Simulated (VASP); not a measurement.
Set up this calculation in VASP 6.6.1, as the native input.

```yaml
Task: relaxation of cell and atoms
Functional: PBEsol
Potentials_or_basis: VASP PAW PBE potentials, release 64 (Ta_pv, Se)
Cutoff: 600 eV
k_mesh: 7 × 7 × 2
Occupations: fermi-dirac, width 0.05 eV
Spin: no spin polarisation
Further_INCAR_settings: ALGO = Normal; EDIFF = 1e-06; IBRION = 2; EDIFFG = -0.01; NSW = 60; ISIF = 3
```

The structure of TaSe2 lies in POSCAR:

```
TaSe2
1.0
    3.4300000000      0.0000000000      0.0000000000
   -1.7150000000      2.9704671350      0.0000000000
    0.0000000000      0.0000000000     12.7100000000
Ta Se
2 4
Direct
    0.0000000000      0.0000000000      0.7500000000
    0.0000000000      0.0000000000      0.2500000000
    0.6666666667      0.3333333333      0.8820000000
    0.3333333333      0.6666666667      0.3820000000
    0.6666666667      0.3333333333      0.6180000000
    0.3333333333      0.6666666667      0.1180000000
```

One way to write it, as run:

INCAR

```
SYSTEM = TaSe2
ALGO = Normal
EDIFF = 1E-6
EDIFFG = -0.01
ENCUT = 600
GGA = PS
IBRION = 2
ISIF = 3
ISMEAR = -1
LASPH = .True.
LCHARG = .False.
LREAL = .False.
LWAVE = .False.
NELM = 100
NSW = 60
PREC = Accurate
PSTRESS = 0
SIGMA = 0.05
```

KPOINTS

```
k-points
0
Gamma
  7 7 2
  0 0 0
```

Potentials or basis: VASP PAW PBE potentials, release 64 (Ta_pv, Se).

Command:

```bash
$ cat potpaw_PBE.64/Ta_pv/POTCAR potpaw_PBE.64/Se/POTCAR > POTCAR
$ mpirun -np 1 vasp_std > vasp.out
```

Results of the run:

```
Relaxed volume                         : 21.41 Å³/atom
Relaxed cell                           : a = 3.418 Å, b = 3.418 Å, c = 12.693 Å, α = 90.00°, β = 90.00°, γ = 120.00°
Space group after relaxing (to 0.05 Å) : P6_3/mmc (No. 194)
Energy gained by relaxing              : 0.7 meV/atom
Ionic steps                            : 5
Pressure after relaxing                : 0.0 GPa
Band gap on the k mesh                 : none (metal or under the smearing width)
```

Caveat: the PAW data sets were made with another functional, which shifts forces and pressure a little; this functional lacks dispersion, which binds the layers, so the pressure and a relaxed spacing across them are unreliable.

Run time: 110 s on 1 thread of Intel(R) Xeon(R) 6975P-C (Granite Rapids), on a shared host, peak memory 0.32 GiB.
